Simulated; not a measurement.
The system is TlCl.

```
Tl Cl
1.0
     3.83400    0.00000    0.00000
     0.00000    3.83400    0.00000
     0.00000    0.00000    3.83400
Tl Cl
1 1
Cartesian
  0.0000 0.0000 0.0000
  1.9170 1.9170 1.9170
```

| Item | Value |
| --- | --- |
| Program | unnamed code |
| Task | relaxation of cell and atoms |
| Functional | PBEsol |
| Dispersion | D3(BJ) |
| Potentials or basis | all-electron LAPW, scalar-relativistic |
| Basis error allowed | 0.001 eV/atom |
| k mesh | 7 × 7 × 7 |
| Occupations | fermi-dirac, width 0.05 eV |
| Spin | no spin polarisation |

At the start: volume 28.18 Å³/atom.

Where does the relaxation end?

Over 5 steps the energy falls by 24.7 meV/atom and the volume is 25.47 Å³/atom (-9.6 %); space group Pm-3m (No. 221, to 0.05 Å).

Step by step:
```
step  energy change (eV)  largest force (eV/Å)  volume (Å³)
   1              0.0000                0.0000        56.36
   2             -0.0365                0.0000        53.48
   3             -0.0492                0.0000        51.22
   4             -0.0494                0.0000        50.94
   5             -0.0494                0.0000        50.94
```

Final structure:
```xyz
2
Lattice="3.7070 0.0000 0.0000 0.0000 3.7070 0.0000 0.0000 0.0000 3.7070" Properties=species:S:1:pos:R:3 pbc="T T T"
Tl    0.0000    0.0000    0.0000
Cl    1.8535    1.8535    1.8535
```

Timing: the PBEsol+D3(BJ) cell relaxation behind this (2 atoms in its input) took 15 s on one thread of Arm Neoverse V2, with a peak memory of 0.27 GiB. The command was `dft run input.yaml --threads 1 --pin off --max-ram 3072MiB --backend cpu --events-out ev --progress --plain --runs-dir out`. The host was shared with other jobs. The program was a development build.
